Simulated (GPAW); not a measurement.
The system is Ni3Pt.

```xyz
4
Lattice="3.6246 0.0000 0.0000 0.0000 3.6246 0.0000 0.0000 0.0000 3.6246" Properties=species:S:1:pos:R:3 pbc="T T T"
Pt    0.0000    0.0000    0.0000
Ni    1.8123    1.8123    0.0000
Ni    0.0000    1.8123    1.8123
Ni    1.8123    0.0000    1.8123
```

The cell comes from a database or a generator and needn't be the stable form of this composition.

Base run:

* Program: GPAW 26.7.0
* Functional: PBEsol
* Potentials or basis: PAW data sets generated in the run's folder for this functional
* Cutoff: 600 eV
* Basis: pw
* k mesh: 6 × 6 × 6
* Occupations: fermi-dirac, width 0.05 eV
* Spin: collinear spin, ferromagnetic start
* Starting moments: [0.0, 1.0, 1.0, 1.0] μB
* Hubbard terms: Ni d U = 6 eV

Its results: pressure 10.9 GPa; net moment 2.98 μB per cell; site moments Pt -0.00; Ni +1.00 μB.

Problem. The run is repeated on the same cell with these changes: hubbard terms from Ni d U = 6 eV to none. What comes out?

Solution. Pressure -2.5 GPa; net moment 2.52 μB per cell; site moments Pt +0.36; Ni +0.76 μB.

Caveats: the stock nickel data set gives pressures a few GPa off other programs; the U is typed as a test and isn't derived for this compound (some runs).

Not every run made on this cell is shown here.

Wall-clock times with 4 atoms in the input: PBEsol band structure, 2.3 min; PBEsol+U band structure, 3.3 min. They ran on one thread of AMD EPYC 9R45 (Zen 5). Each time covers all that its run computed. The hosts were shared, so the times are rough.
